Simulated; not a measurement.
Fm-3m: 4 crystals compared

All 4 crystals share space group Fm-3m (No. 225) and the same kinds of sites, 2 atoms in the primitive cell. They are database entries and needn't be the stable phases. The set is a selection: crystals with an unstable lattice, a very soft shear in a metal or doubtful stress slopes were left out. Cells are relaxed by PAW under the functional.

Quantity: elastic moduli (Hill averages, relaxed ions; θ_D from sound speeds over directions). Level: PBEsol, all-electron LAPW, scalar-relativistic.

```tsv
crystal	cell (conventional)	k mesh	smearing (eV)	B (GPa)	G (GPa)	C11 (GPa)	C44 (GPa)	ν	θ_D (K)
BaTe	a = 6.943 Å	6×6×6	none	32.1	17.9	78.1	11.1	0.265	170
TePb	a = 6.443 Å	6×6×6	none	45.3	27.1	126	14.8	0.251	175
YN	a = 4.856 Å	16×16×16	0.10	?	?	?	?	?	?
YS	a = 5.461 Å	14×14×14	0.10	103	48.2	258	24.3	0.298	355
```

Task: What did the calculation give for YN?

Result: B = 171 GPa, G = 128 GPa, C11 = 347 GPa, C44 = 126 GPa, ν = 0.200, θ_D = 628 K.

Caveats: no spin-orbit coupling on heavy atoms (TePb); the gap is closed or tiny at this level, so small that the run used smearing; responses move with mesh and smearing (YN); responses of metals move with mesh and smearing (YS); the softest shear constant rests on one k mesh, and a soft shear can herald a distortion on cooling (YS).

Timing: 4 timed runs behind this (PBEsol elastic-constant; inputs of 2 atoms) took 56 s to 4.9 min of wall time each, on one thread of various Arm Neoverse and Intel Xeon processors. Launch command of the longest: `dft run input.yaml --threads 1 --pin off --max-ram 2048MiB --backend cpu --events-out ev --progress --plain --runs-dir out`. The hosts were shared with other jobs. The program was a development build.
